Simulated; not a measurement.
What moves the field gradients of LiH6NO6?

Cell of run 1: a structure deposited in the COD whose atoms were relaxed with PBE, the cell held.

Space group Cmcm (No. 63); a = 6.8018, b = 12.7132, c = 5.9990 Å.

| site | Wyckoff | site symmetry | x | y | z |
| --- | --- | --- | --- | --- | --- |
| Li | 4a | 2/m.. | 0.0000 | 0.0000 | 0.5000 |
| H3 | 8g | ..m | 0.7113 | 0.9185 | 0.7500 |
| H7 | 8g | ..m | 0.6932 | 0.0407 | 0.7500 |
| H11 | 8f | m.. | 0.5000 | 0.1858 | 0.6200 |
| N | 4c | m2m | 0.5000 | 0.7236 | 0.7500 |
| O17 | 8g | ..m | 0.7906 | 0.9828 | 0.7500 |
| O21 | 8f | m.. | 0.5000 | 0.6760 | 0.5667 |
| O25 | 4c | m2m | 0.5000 | 0.1388 | 0.7500 |
| O27 | 4c | m2m | 0.5000 | 0.8242 | 0.7500 |

One atom of each set is listed; the run and its k-mesh use a cell of 28 atoms with edges of 7.21, 7.21, 6.00 Å.

All runs are DFT with the program (plane waves and PAW, scalar-relativistic unless spin–orbit coupling is named, Γ-centred meshes, Fermi–Dirac smearing where given) in this cell.

Run 1: PBE, atoms relaxed; 420 eV, 4×4×4 k-points, smearing 0.02 eV.
Run 2: r2SCAN, at the relaxed atoms; 500 eV, 4×4×4 k-points, smearing 0.02 eV.
Run 3: PBE, gradients read without the response of the cores, at the relaxed atoms; 420 eV, 4×4×4 k-points, smearing 0.02 eV.
Run 4: PBE, at the relaxed atoms; 300 eV, 4×4×4 k-points, smearing 0.02 eV; this cutoff lies below the one recommended for these PAW files.

(1) What does each run give, and what moves the gradients most?

Answers

(1) 

```json
{"run": "1", "N V_zz (η)": "-1.12 (0.17)", "O21 V_zz (η)": "20.7 (0.85)", "O25 V_zz (η)": "-13.31 (0.79)", "O27 V_zz (η)": "21.9 (0.75)"}
{"run": "2", "N V_zz (η)": "-0.37 (0.63)", "O21 V_zz (η)": "21.5 (0.86)", "O25 V_zz (η)": "-13.69 (0.79)", "O27 V_zz (η)": "22.8 (0.75)"}
{"run": "3", "N V_zz (η)": "-1.25 (0.13)", "O21 V_zz (η)": "21.3 (0.84)", "O25 V_zz (η)": "-13.67 (0.79)", "O27 V_zz (η)": "22.5 (0.74)"}
{"run": "4", "N V_zz (η)": "-1.35 (0.07)", "O21 V_zz (η)": "20.1 (0.83)", "O25 V_zz (η)": "-12.75 (0.79)", "O27 V_zz (η)": "21.3 (0.73)"}
```

V_zz in 10²¹ V/m²; 4 of the 9 sets of like atoms are followed. Against run 1, the gradient tensors on these sites move by at most 0.88 in run 2 (O21), 0.59 in run 3 (O27), 0.71 in run 4 (O27). Taken one at a time, the functional (r2SCAN with its higher cutoff) moves the tensors on these sites by up to 0.88 (largest principal value of the change, on O21), the cutoff by 0.71 (O27), the response of the cores by 0.59 (O27).

In runs 2, 4 the atoms aren't at the calculated equilibrium (largest force 0.65, 0.29 eV/Å). The entry's hydrogen positions were far off; the other atoms hardly move on relaxation.

Run times: 4 timed runs behind this (inputs of 28 atoms) took 25 s to 3.9 min of wall time each, on one thread of Arm Neoverse V1. Launch command: `dft run input.yaml --threads 1 --pin off --max-ram 3072MiB --backend cpu --events-out ev --progress --plain --runs-dir out`. The hosts were shared, and the program was a development build.
